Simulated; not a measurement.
# MgSe (F-43m): further runs, part 2 of 2

The steps go on from the part before.

### 4 Single point, LDA, 24.60 Å³/atom (volume scaled by 0.94)

The input, input.yaml:

```yaml
crystal:
  lattice:
    - [0.0, 2.908320327, 2.908320327]
    - [2.908320327, 0.0, 2.908320327]
    - [2.908320327, 2.908320327, 0.0]
  atoms:
    - { symbol: Se, position: [0.75, 0.75, 0.75] }
    - { symbol: Mg, position: [0.0, 0.0, 0.0] }
hamiltonian:
  xc: lda
  pseudopotentials: { kind: paw }
kpoints:
  mp_grid: { grid: [8, 8, 8] }
scf:
  occupations: { method: fermi_dirac, width: 0.05 }
output:
  forces: true
  stress: true
  eigenvalues: true
  write_density: true
  write_potential: true
  elf: true
  volumetric_format: npy
```

Potentials or basis: built-in PAW.

On the command line:

```sh
$ dft run input.yaml --threads 2 --pin off --max-ram 5632MiB --backend cpu --events-out ev --progress --plain --runs-dir out
```

Output:

```text
Warning: RAYON_NUM_THREADS=2 ignored (pool sized by the plan → 2); use --threads N
Engine: dft, x86_64-unknown-linux-gnu
Pseudopotentials: kind: paw
Pseudopotential: Se, paw, valence charge 16, recommended cutoff 420 eV (normal), Se.paw
Pseudopotential: Mg, paw, valence charge 10, recommended cutoff 420 eV (normal), Mg.paw
Functional definition: SPW92
  exchange = slater_x
  correlation = pw_c
Crystal: 2 atoms, lattice volume = 49.199 Å³
Basis set: ecut = 420 eV, 941 PW (Γ)
Bands: 17, of which v1, the nominal top of the filled ones, is band 13 counted from 1 (12 counted from 0)
Symmetry: 24 space group operations
Space group: F-43m (ITA 216), of the structure as read, at distance tolerance 3.7e-5 Å
k-points: 29 of 512 (time reversal used)
Non-local potential: Se, projectors of the file, l = 0: 2, l = 1: 2, l = 2: 3, l = 3: 1
Non-local potential: Mg, projectors of the file, l = 0: 3, l = 1: 2, l = 2: 1
PAW form: soft (Blöchl's): semilocal exchange-correlation on the pseudo side does not see the compensation charge
PAW frozen core: Se, regenerated for the run's functional, and the local potential with it (the file was generated under x = pbe(κ = 0.804, μ = 0.2195149727645171), c = pbe(β = 0.06672455060314922))
PAW frozen core: Mg, regenerated for the run's functional, and the local potential with it (the file was generated under x = pbe(κ = 0.804, μ = 0.2195149727645171), c = pbe(β = 0.06672455060314922))
PAW one-centre angular grid: Se, 590 points (default); XC on 64 Gauss nodes
PAW one-centre angular grid: Mg, 110 points (default); XC on 64 Gauss nodes
Initial density: superposition of atomic densities (neutral atoms: chi_scale 0, normalization atom), corrected by the library's trained network
Initial wavefunctions: pseudopotential atomic-orbital guess
Functional: x = slater, c = lda
SCF iter   1: F=—  HF=-7287.335415 eV  |F-HF|=—  |Δ(HF+E_count)|=         —  Δρ=5.46e-3  dr2=5.65e-3  ethr=1.77e-3  ⟨swp⟩=5.9  Hψ=2416  notcnv=0
[... 12 lines left out ...]
Internal energy: -7287.330612 eV  (E = F + TS)
E sigma→0 (E₀):  -7287.330612 eV
Fermi energy:    5.949795 eV
--- Per-component energies (eV) ---
  E_band       = -763.584460
  E_kinetic    = 197.905336
  E_local      = -4332.617620  (includes V_loc(G=0)·N_el)
  E_nonlocal   = -493.990552
  E_hartree    = 1908.087868
  E_xc         = -133.806707
  E_vxc        = -137.781354  (∫ρ·V_xc dr)
  E_paw        = -2097.286769  (= ΣΔE_a)
  E_vpaw       = 186.725783  (= ΣTr[D̂ρ^β])
  E_aug_tail   = -0.000621  (compensation charges beyond the density's cutoff)
  E_ewald      = -2337.989389
  E_core_change = 2.367842  (= ΣΔE_core)
  E_smearing   = -0.000000  (= −TS)
  E_closure    = -0.000000  (closes the sum)
  Σ components = -7287.330612   (vs F -7287.330612, Δ=0.00e0)
--- Forces (eV/Å), atoms counted from 1 ---
  atom   1  Se     0.00000000    -0.00000000     0.00000000
  atom   2  Mg    -0.00000000     0.00000000     0.00000000
  max |Σ_I F_I| component: 1.94e-16 eV/Å
--- Stress (GPa, compression-positive) ---
        1.519430       0.000000       0.000000
        0.000000       1.519430       0.000000
       -0.000000       0.000000       1.519430
  P = ⅓ Tr σ = 1.5194 GPa (15.194 kbar)
--- Band table (eV; the first three rows and the last of 29) ---
  k-point 0: bands = ["-68.9583", "-41.1872", "-41.1872", "-41.1872", "-41.1817", "-41.1817", "-36.3859", "-36.3859", "-36.3859", "-7.3454", "4.5525", "4.5525", "4.5525", "7.2252", "11.7219", "11.7219", "11.7219"]
  k-point 1: bands = ["-68.9583", "-41.1872", "-41.1872", "-41.1871", "-41.1817", "-41.1817", "-36.3862", "-36.3859", "-36.3859", "-7.2614", "3.7064", "4.4869", "4.4869", "8.0110", "11.5623", "11.9078", "11.9078"]
  k-point 2: bands = ["-68.9582", "-41.1871", "-41.1871", "-41.1869", "-41.1817", "-41.1817", "-36.3872", "-36.3861", "-36.3861", "-7.0445", "2.4045", "4.3408", "4.3408", "8.7980", "11.8399", "11.9727", "11.9727"]
  k-point 28: bands = ["-68.9582", "-41.1869", "-41.1868", "-41.1866", "-41.1817", "-41.1816", "-36.3882", "-36.3872", "-36.3869", "-6.4731", "1.8917", "2.4638", "2.9989", "9.6592", "11.9492", "12.1660", "12.2290"]
```

It took 1.6 s on 2 threads of Intel Xeon at 2.70GHz, shared host; peak memory 0.34 GiB.

What came out:

```yaml
Free_energy: -7287.3306 eV
Pressure: 1.5 GPa
Band_gap_on_the_k_mesh: 2.67 eV, direct
```

Caveat: the PAW data sets come from PBE, with cores solved anew for the run's functional, which leaves a small shift of forces and pressure.

### 5 Single point, LDA, 25.12 Å³/atom (volume scaled by 0.96)

The input, input.yaml:

```yaml
crystal:
  lattice:
    - [0.0, 2.9288021309, 2.9288021309]
    - [2.9288021309, 0.0, 2.9288021309]
    - [2.9288021309, 2.9288021309, 0.0]
  atoms:
    - { symbol: Se, position: [0.75, 0.75, 0.75] }
    - { symbol: Mg, position: [0.0, 0.0, 0.0] }
hamiltonian:
  xc: lda
  pseudopotentials: { kind: paw }
kpoints:
  mp_grid: { grid: [8, 8, 8] }
scf:
  occupations: { method: fermi_dirac, width: 0.05 }
output:
  forces: true
  stress: true
  eigenvalues: true
```

On the command line:

```sh
$ dft run input.yaml --threads 2 --pin off --max-ram 5632MiB --backend cpu --events-out ev --progress --plain --runs-dir out
```

Wall time 1.3 s (2 threads of Intel Xeon at 2.70GHz, shared host); peak memory 0.34 GiB.

Results (log left out):

```yaml
Free_energy: -7287.3367 eV
Pressure: 0.4 GPa
Band_gap_on_the_k_mesh: 2.58 eV, direct
```

Caveat: the PAW data sets come from PBE, with cores solved anew for the run's functional, which leaves a small shift of forces and pressure.

### 6 Single point, LDA, 25.65 Å³/atom (volume scaled by 0.98)

Edit input.yaml of step 5 so:

```diff
@@ -2,5 +2,5 @@
   lattice:
-    - [0.0, 2.9288021309, 2.9288021309]
-    - [2.9288021309, 0.0, 2.9288021309]
-    - [2.9288021309, 2.9288021309, 0.0]
+    - [0.0, 2.9490014046, 2.9490014046]
+    - [2.9490014046, 0.0, 2.9490014046]
+    - [2.9490014046, 2.9490014046, 0.0]
   atoms:
```

Potentials or basis: built-in PAW.

On the command line:

```sh
$ dft run input.yaml --threads 2 --pin off --max-ram 5632MiB --backend cpu --events-out ev --progress --plain --runs-dir out
```

Run time: 1.2 s. Hardware: 2 threads of Intel Xeon at 2.70GHz, shared host; peak memory 0.33 GiB.

It converged, with:

```
Free energy            : -7287.3357 eV
Pressure               : -0.7 GPa
Band gap on the k mesh : 2.49 eV, direct
```

Caveat: the PAW data sets come from PBE, with cores solved anew for the run's functional, which leaves a small shift of forces and pressure.

### 7 Single point, LDA, 26.17 Å³/atom

Edit input.yaml of step 6 so:

```diff
@@ -2,5 +2,5 @@
   lattice:
-    - [0.0, 2.9490014046, 2.9490014046]
-    - [2.9490014046, 0.0, 2.9490014046]
-    - [2.9490014046, 2.9490014046, 0.0]
+    - [0.0, 2.9689276942, 2.9689276942]
+    - [2.9689276942, 0.0, 2.9689276942]
+    - [2.9689276942, 2.9689276942, 0.0]
   atoms:
```

On the command line:

```sh
$ dft run input.yaml --threads 2 --pin off --max-ram 5632MiB --backend cpu --events-out ev --progress --plain --runs-dir out
```

Wall time 1.5 s (2 threads of Intel Xeon at 2.70GHz, shared host); peak memory 0.34 GiB.

Results (log left out):

```yaml
Free_energy: -7287.3283 eV
Pressure: -1.6 GPa
Band_gap_on_the_k_mesh: 2.40 eV, direct
```

Caveat: the PAW data sets come from PBE, with cores solved anew for the run's functional, which leaves a small shift of forces and pressure.

### 8 Single point, LDA, 26.69 Å³/atom (volume scaled by 1.02)

Edit input.yaml of step 7 so:

```diff
@@ -2,5 +2,5 @@
   lattice:
-    - [0.0, 2.9689276942, 2.9689276942]
-    - [2.9689276942, 0.0, 2.9689276942]
-    - [2.9689276942, 2.9689276942, 0.0]
+    - [0.0, 2.98859004, 2.98859004]
+    - [2.98859004, 0.0, 2.98859004]
+    - [2.98859004, 2.98859004, 0.0]
   atoms:
@@ -19 +19,5 @@
   eigenvalues: true
+  write_density: true
+  write_potential: true
+  elf: true
+  volumetric_format: npy
```

On the command line:

```sh
$ dft run input.yaml --threads 2 --pin off --max-ram 5632MiB --backend cpu --events-out ev --progress --plain --runs-dir out
```

Wall time 2.2 s (2 threads of Intel Xeon at 2.70GHz, shared host); peak memory 0.34 GiB.

Results (log left out):

```yaml
Free_energy: -7287.3150 eV
Pressure: -2.4 GPa
Band_gap_on_the_k_mesh: 2.32 eV, direct
```

Caveat: the PAW data sets come from PBE, with cores solved anew for the run's functional, which leaves a small shift of forces and pressure.

### 9 Single point, LDA, 27.22 Å³/atom (volume scaled by 1.04)

The input, input.yaml:

```yaml
crystal:
  lattice:
    - [0.0, 3.0079970126, 3.0079970126]
    - [3.0079970126, 0.0, 3.0079970126]
    - [3.0079970126, 3.0079970126, 0.0]
  atoms:
    - { symbol: Se, position: [0.75, 0.75, 0.75] }
    - { symbol: Mg, position: [0.0, 0.0, 0.0] }
hamiltonian:
  xc: lda
  pseudopotentials: { kind: paw }
kpoints:
  mp_grid: { grid: [8, 8, 8] }
scf:
  occupations: { method: fermi_dirac, width: 0.05 }
output:
  forces: true
  stress: true
  eigenvalues: true
```

Potentials or basis: built-in PAW.

On the command line:

```sh
$ dft run input.yaml --threads 2 --pin off --max-ram 5632MiB --backend cpu --events-out ev --progress --plain --runs-dir out
```

Run time: 1.2 s. Hardware: 2 threads of Intel Xeon at 2.70GHz, shared host; peak memory 0.34 GiB.

The run converged. Its results:

* Free energy: -7287.2966 eV
* Pressure: -3.2 GPa
* Band gap on the k mesh: 2.24 eV, direct

Caveat: the PAW data sets come from PBE, with cores solved anew for the run's functional, which leaves a small shift of forces and pressure.

### 10 Single point, LDA, 27.74 Å³/atom (volume scaled by 1.06)

Edit input.yaml of step 9 so:

```diff
@@ -2,5 +2,5 @@
   lattice:
-    - [0.0, 3.0079970126, 3.0079970126]
-    - [3.0079970126, 0.0, 3.0079970126]
-    - [3.0079970126, 3.0079970126, 0.0]
+    - [0.0, 3.0271567459, 3.0271567459]
+    - [3.0271567459, 0.0, 3.0271567459]
+    - [3.0271567459, 3.0271567459, 0.0]
   atoms:
@@ -19 +19,5 @@
   eigenvalues: true
+  write_density: true
+  write_potential: true
+  elf: true
+  volumetric_format: npy
```

On the command line:

```sh
$ dft run input.yaml --threads 2 --pin off --max-ram 5632MiB --backend cpu --events-out ev --progress --plain --runs-dir out
```

It took 1.7 s on 2 threads of Intel Xeon at 2.70GHz, shared host; peak memory 0.35 GiB.

The run converged. Its results:

- Free energy: -7287.2735 eV
- Pressure: -3.9 GPa
- Band gap on the k mesh: 2.16 eV, direct

Caveat: the PAW data sets come from PBE, with cores solved anew for the run's functional, which leaves a small shift of forces and pressure.

### 11 Equation of state, LDA

This step only gathers the single runs of the series.

What came out:

```yaml
Equilibrium_volume: 25.30 Å³/atom
Bulk_modulus: 51 GPa
Pressure_derivative_of_the_bulk_modulus: 4.1
```

Energy against volume, from the lowest point:
```csv
volume (Å³/atom),energy (meV/atom)
24.600,3.06
25.123,0.00
25.646,0.51
26.170,4.23
26.693,10.85
27.216,20.06
27.740,31.60
```

### 12 Summary

| task | level | points for each segment of the path | gap on the mesh (eV) | pressure (GPa) |
| --- | --- | --- | --- | --- |
| band structure | LDA | 14 | 2.40 | -1.6 |
| band structure | PBEsol | 14 | 2.52 | 0.0 |
| equation of state | LDA | - | - | - |

Alike in all rows: potentials or basis built-in PAW; no spin polarisation; cell as given; k mesh 8 × 8 × 8; cutoff (eV) 420; smearing fermi-dirac 0.05 eV.

Caveats: the PAW data sets come from PBE, with cores solved anew for the run's functional, which leaves a small shift of forces and pressure (some runs).

Total energies depend on the potentials used, so only differences within one code and one set of settings carry meaning.
